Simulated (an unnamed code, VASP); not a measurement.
## InGaAs2: VASP beside the unnamed code

File INCAR:

```
SYSTEM = InGaAs2
PREC = Accurate
ENCUT = 520
EDIFF = 1E-7
ISMEAR = 0
SIGMA = 0.1
LREAL = .FALSE.
LASPH = .TRUE.
NELM = 100
ALGO = Normal
ISIF = 2
LWAVE = .FALSE.
LCHARG = .FALSE.
GGA = PS
NBANDS = 26
```

The input KPOINTS:

```
Automatic mesh
0
G
  8 8 6
  0 0 0
```

Contents of POSCAR:

```
InGaAs2
1.0
    4.1441162574      0.0000000000      0.0000000000
    0.0000000000      4.1441162574      0.0000000000
    0.0000000000      0.0000000000      5.9039978346
In Ga As
1 1 2
Direct
    0.0000000000      0.0000000000      0.5000000000
    0.5000000000      0.5000000000      0.0000000000
    0.5000000000      0.0000000000      0.7697097067
    0.0000000000      0.5000000000      0.2302902933
```

Input for the unnamed code:

```yaml
crystal:
  lattice:
    - [4.1441162574, 0.0, 0.0]
    - [0.0, 4.1441162574, 0.0]
    - [0.0, 0.0, 5.9039978346]
  atoms:
    - { symbol: In, position: [0.0, 0.0, 0.5] }
    - { symbol: Ga, position: [0.5, 0.5, 0.0] }
    - { symbol: As, position: [0.5, 0.0, 0.7697097067] }
    - { symbol: As, position: [0.0, 0.5, 0.2302902933] }
basis:
  ecutwfc: 420
kpoints:
  mp_grid: { grid: [8, 8, 6] }
hamiltonian:
  xc: pbesol
scf:
  occupations: { method: gaussian, width: 0.1 }
output:
  forces: true
  stress: true
  eigenvalues: true
  write_density: true
  write_potential: true
  elf: true
  volumetric_format: npy
```

Alike in both runs: task single point; functional PBEsol; k mesh 8 × 8 × 6; occupations gaussian, width 0.1 eV; no spin polarisation.

|  | VASP | unnamed code |
| --- | --- | --- |
| version | VASP 6.6.1 | unnamed code |
| potentials or method | VASP PAW PBE potentials, release 64 (In_d, Ga_d, As) | scalar-relativistic, plane waves, PAW |
| plane-wave cutoff (eV) | 520 | 420 |
| valence electrons in the cell | 36 | 56 |

|  | VASP | unnamed code | unnamed code less VASP |
| --- | --- | --- | --- |
| gap on the k mesh at the Fermi level (eV) | none | none | - |
| pressure (GPa) | 0.1 | 0.0 | -0.12 |

A gap of «none» marks a metal or a gap that the smearing closes. The functional is the same, so the differences come from potentials, cutoffs and numerics. The two sets of potentials don't hold the same shells in valence.

Caveats: the PAW data sets were made with another functional, which shifts forces and pressure a little (VASP).

Cost of the runs:

- unnamed code: 17 s of wall time on 1 thread of an AMD EPYC 7R13 (Zen 3), started by `dft run input.yaml --threads 1 --pin off --max-ram 2560MiB --backend cpu --events-out ev --progress --plain --runs-dir out`.

Each run was timed once on a host shared with other jobs, which can slow it. A run may also have computed things that aren't shown. The unnamed code was a development build. These times show the scale of the cost.
